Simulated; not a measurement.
BaSi$_{2}$: strain energy, fitted

BaSi$_{2}$, P6/mmm, a = 4.100 Å, c = 4.992 Å. The structure is a COD entry; whether it is the stable form wasn't checked. The program: PBEsol, PAW, 420 eV, Γ-centred 12×12×8 mesh on 3 atoms, Gaussian smearing 0.10 eV; no spin polarisation. Series: strain along c alone, the other axes held, atoms fixed by symmetry; x is the strain in per cent. y is the free energy over the unstrained cell, V0 = 24.226 Å³/atom.

```
x (%) y (meV/atom)
 -3.0             ?
 -2.0          2.93
 -1.0          0.74
  0.0          0.00
  1.0          0.67
  2.0          2.71
  3.0          6.08
```

Question: Fit y = c2 x² + c3 x³ to the other rows, turn c2 into a modulus, and predict the missing energy.

Answer: Least squares on the rows shown. y = 0.7084 x² − 0.01142 x³. In eV per unit strain² c2 is 7.084; this is C33 with relaxed ions (E = ½ C33 V0 ε²): 2 × 7.084 × 160.2 / (24.226) = 94 GPa. At x = -3.0 the fit asked for gives 6.68 meV/atom. The run gave 6.63 meV/atom, so the fit is 0.05 meV/atom too high, a small miss on the scale of the series.

Time and hardware: 7 of the runs behind this (PBEsol single point; inputs of 3 atoms) took 9.8 to 11 s of wall time each (median 10 s), on one thread (processor not recorded). Launch command: `dft run input.yaml --threads 1 --pin off --max-ram 1331MiB --backend cpu --events-out ev --progress --plain --runs-dir out`. The program was a development build.
